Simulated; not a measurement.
Rough cost of magnetic runs on MnAu (Pm-3m), 2 threads of Arm Neoverse V1, on a shared host.

```
Mn Au
1.0
     3.20776    0.00000    0.00000
     0.00000    3.20776    0.00000
     0.00000    0.00000    3.20776
Mn Au
1 1
Direct
  0.50000 0.50000 0.50000
  0.00000 0.00000 0.00000
```

| run | functional, mesh | k points solved | bands | iterations | wall time (s) | peak memory (GiB) |
| --- | --- | --- | --- | --- | --- | --- |
| PAW: spiral at 0.8 of the way from Γ to M | PBE, 8×8×8 | 105 | 42 | 14 | 42 | 0.52 |
| LAPW: spiral at 1 of the way from Γ to M | PBE, 8×8×8 | 105 | 70 | 14 | 280 | 1.2 |
| PAW: spiral at 0.2 of the way from Γ to M | PBE, 8×8×8 | 105 | 42 | 14 | 39 | 0.51 |
| LAPW: spiral at 0.4 of the way from Γ to M | PBE, 8×8×8 | 105 | 70 | 14 | 270 | 1.2 |
| AE-PAW: exchange couplings and spin waves by the force theorem | PBE, 8×8×8 | 35 | 23 | 13 | 33 | 0.79 |
| PAW: free moments from the typed start | PBE, 8×8×8 | 35 | 23 | 12 | 2.9 | 0.31 |
| PAW: spiral at 0.1 of the way from Γ to M | PBE, 8×8×8 | 105 | 42 | 14 | 38 | 0.51 |
| PAW: cone of 30 degrees at 1 of the way from Γ to M | PBE, 8×8×8 | 512 | 42 | 18 | 230 | 1.3 |
| PAW: spiral at 1 of the way from Γ to M | PBE, 8×8×8 | 105 | 42 | 15 | 47 | 0.53 |

(1) Roughly how much dearer is an iteration by LAPW than by PAW among the runs with the first row's mesh and spin treatment (non-collinear)?

## Answers

(1) About 7 times (medians of wall time over iterations; times from a shared host are rough).
